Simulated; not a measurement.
## RbBH$_{4}$: where the heat goes in a short trajectory

All numbers below come from DFT PBE, scalar-relativistic, plane waves, PAW. Settings: plane waves to 420 eV, k-mesh 2×2×2 (shifted by 0.5, 0.5, 0.5 steps), Fermi–Dirac smearing 0.039 eV. The mesh is coarse. No spin polarisation.

18 atoms start on the lattice sites below (V = 249.5 Å³, 1.01 times the source cell's; static pressure 0.60 GPa, largest force component 0.02 eV/Å) with velocities drawn for 450 K; Nosé–Hoover thermostat aiming at the same temperature, fixed cell, 117 steps of 0.5 fs.

```
Rb B H
1.0
     0.00000    3.46471   -3.46471
     6.92943    0.00000    0.00000
    -3.46471   -6.92943   -3.46471
Rb B H
3 3 12
Cartesian
  0.0000 -3.4647 -3.4647
  3.4647 0.0000 -3.4647
  0.0000 0.0000 0.0000
  3.4647 0.0000 0.0000
  3.4647 -3.4647 -3.4647
  0.0000 0.0000 -3.4647
  0.7097 -2.7550 -6.2197
  4.1744 -2.7550 -2.7550
  0.7097 0.7097 -2.7550
  4.1744 -0.7097 -0.7097
  -2.7550 -4.1744 -4.1744
  0.7097 -0.7097 -4.1744
  2.7550 2.7550 -2.7550
  2.7550 -4.1744 -2.7550
  -0.7097 -0.7097 -2.7550
  2.7550 0.7097 -0.7097
  2.7550 -2.7550 -4.1744
  -0.7097 0.7097 -4.1744
```

```csv
t (fs),T (K),kinetic energy (meV/atom),potential energy over the first frame (meV/atom),P with the kinetic part (GPa)
0.0,450,54.9,0.0,1.05
4.0,268,32.8,22.3,0.37
8.0,231,28.2,26.9,0.61
12.0,302,36.8,18.3,1.59
16.0,361,44.0,11.2,0.81
20.0,219,26.7,28.8,0.29
24.0,169,20.6,35.0,1.57
28.0,314,38.3,17.4,1.78
32.0,206,25.1,31.1,0.49
36.0,206,25.2,31.3,0.54
40.0,141,17.2,39.6,2.23
44.0,269,32.9,24.2,1.27
48.0,176,21.5,36.1,0.17
52.0,204,24.9,33.1,1.32
56.0,181,22.1,36.3,2.33
```

T counts 3N − 3 degrees of freedom. Means over every step of the second half, not only the rows shown: T = 203 K, kinetic energy 24.8 meV/atom, potential energy 32.4 meV/atom, P = 1.20 GPa.

Question: Does the potential energy follow equipartition for harmonic vibrations?

Answer: In a harmonic crystal each vibration holds as much potential as kinetic energy on average, here 24.8 meV/atom. The run has 32.4, a ratio of 1.31. All modes start in phase at zero potential energy, and slow ones that pass their first turning point in this window can alone give an excess; anharmonic motion or disorder setting in would add to it. So short a run gives a rough mean. T is still well under the temperature that the thermostat aims for.

Question: Split the rise of pressure into the kinetic part and the rest. Can a thermal Grüneisen parameter be estimated?

Answer: The program counts the kinetic part as N k_B T/V = 0.20 GPa. The pressure lies 0.59 GPa over the static one in all, so the forces add 0.39 GPa. For a harmonic mode with ω ∝ V^(−γ) and an amplitude that scales with the cell, the forces add (2γ − 2/3)U/V, which needs no equipartition; when U equals the kinetic energy K, this and the kinetic part 2K/(3V) sum to the Mie–Grüneisen γE_th/V. With U = N × 32.4 meV, γ = 1/3 + V ΔP_forces/(2U) = 0.86, for harmonic vibrations a mean over the modes weighted by their potential energy, for uniform scaling of the cell (in a layered or otherwise anisotropic crystal this differs from γ under hydrostatic pressure). Most solids fall between 1 and 3, and tetrahedral, framework and layered ones often lower; anharmonic motion and pressure swings in a cell of 18 atoms make this value uncertain by tenths or more.

Wall time of the runs with 18 atoms in the input: PBE single point, 0.93 s; PBE dynamics run, 64 s. They ran on 4 threads (processor not recorded). Launch command: `dft run input.yaml --threads 4 --pin off --max-ram 5120MiB --backend cpu --events-out ev --progress --plain --runs-dir out`. The times give a sense of scale, and aren't a controlled comparison. The program was a development build.
